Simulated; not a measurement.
Input, command and steps of a relaxation.

```yaml
crystal:
  lattice:
    - [4.5730868418, 0.0, 0.0]
    - [0.0, 4.5730868418, 0.0]
    - [0.0, 0.0, 3.1389708183]
  atoms:
    - { symbol: Rh, position: [0.0, 0.0, 0.0] }
    - { symbol: Rh, position: [0.5, 0.5, 0.5] }
    - { symbol: O, position: [0.3068411343, 0.3068411343, 0.0] }
    - { symbol: O, position: [0.1931588657, 0.8068411343, 0.5] }
    - { symbol: O, position: [0.6931588657, 0.6931588657, 0.0] }
    - { symbol: O, position: [0.8068411343, 0.1931588657, 0.5] }
basis:
  ecutwfc: 420
kpoints:
  mp_grid: { grid: [8, 8, 12] }
hamiltonian:
  xc: pbe
scf:
  occupations: { method: gaussian, width: 0.1 }
output:
  forces: true
  stress: true
  eigenvalues: true
relax:
  adjacent_minimum: "off"
  f_tol: 0.01
  max_steps: 30
  cell: { stress_tol: 0.1, fix: [volume] }
```

```bash
dft run input.yaml --threads 1 --pin off --max-ram 2560MiB --backend cpu --events-out ev --progress --plain --runs-dir out
```

The calculation used DFT PBE, scalar-relativistic, plane waves, PAW.

The volume is held at 1.03 times that of the relaxed cell.

Of 5 frames 4 are shown, positions in Å and forces in eV/Å; the SCF threshold varies from step to step. Steps run on the plane waves of an earlier cell, with a Pulay correction in the pressure. The basis is chosen afresh for the last frame, the zero of the energies, and at times for earlier ones too; energy and pressure step there, also at an unchanged geometry.

```xyz
6
Lattice="4.5731 0.0000 0.0000 0.0000 4.5731 0.0000 0.0000 0.0000 3.1390" Properties=species:S:1:pos:R:3:forces:R:3 pbc="T T T" step=1 free_energy_over_end_meV_per_atom=0.29 pressure_GPa=-6.67
Rh    0.0000    0.0000    0.0000    0.0000    0.0000    0.0000
Rh    2.2865    2.2865    1.5695    0.0000    0.0000    0.0000
O     1.4032    1.4032    0.0000    0.0436    0.0436    0.0000
O     0.8833    3.6898    1.5695   -0.0436    0.0436    0.0000
O     3.1699    3.1699    0.0000   -0.0436   -0.0436    0.0000
O     3.6898    0.8833    1.5695    0.0436   -0.0436    0.0000
6
Lattice="4.5818 0.0000 0.0000 0.0000 4.5818 0.0000 0.0000 0.0000 3.1270" Properties=species:S:1:pos:R:3:forces:R:3 pbc="T T T" step=2 free_energy_over_end_meV_per_atom=0.07 pressure_GPa=-6.46
Rh    0.0000    0.0000    0.0000    0.0000    0.0000    0.0000
Rh    2.2909    2.2909    1.5635    0.0000    0.0000    0.0000
O     1.4047    1.4047    0.0000    0.0386    0.0386    0.0000
O     0.8862    3.6956    1.5635   -0.0386    0.0386    0.0000
O     3.1772    3.1772    0.0000   -0.0386   -0.0386    0.0000
O     3.6956    0.8862    1.5635    0.0386   -0.0386    0.0000
6
Lattice="4.5819 0.0000 0.0000 0.0000 4.5819 0.0000 0.0000 0.0000 3.1269" Properties=species:S:1:pos:R:3:forces:R:3 pbc="T T T" step=3 free_energy_over_end_meV_per_atom=0.03 pressure_GPa=-6.41
Rh    0.0000    0.0000    0.0000    0.0000    0.0000    0.0000
Rh    2.2910    2.2910    1.5635    0.0000    0.0000    0.0000
O     1.4060    1.4060    0.0000    0.0105    0.0105    0.0000
O     0.8850    3.6969    1.5635   -0.0105    0.0105    0.0000
O     3.1759    3.1759    0.0000   -0.0105   -0.0105    0.0000
O     3.6969    0.8850    1.5635    0.0105   -0.0105    0.0000
6
Lattice="4.5818 0.0000 0.0000 0.0000 4.5818 0.0000 0.0000 0.0000 3.1270" Properties=species:S:1:pos:R:3:forces:R:3 pbc="T T T" step=5 free_energy_over_end_meV_per_atom=0.00 pressure_GPa=-6.39
Rh    0.0000    0.0000    0.0000    0.0000    0.0000    0.0000
Rh    2.2909    2.2909    1.5635    0.0000    0.0000    0.0000
O     1.4064    1.4064    0.0000   -0.0001   -0.0001    0.0000
O     0.8845    3.6973    1.5635    0.0001   -0.0001    0.0000
O     3.1754    3.1754    0.0000    0.0001    0.0001    0.0000
O     3.6973    0.8845    1.5635   -0.0001    0.0001    0.0000
```

It took 49 s on 1 thread of Arm Neoverse V2, with other jobs on the host, peak memory 0.45 GiB.

Spin polarisation was left out, and a magnetic state may lie lower.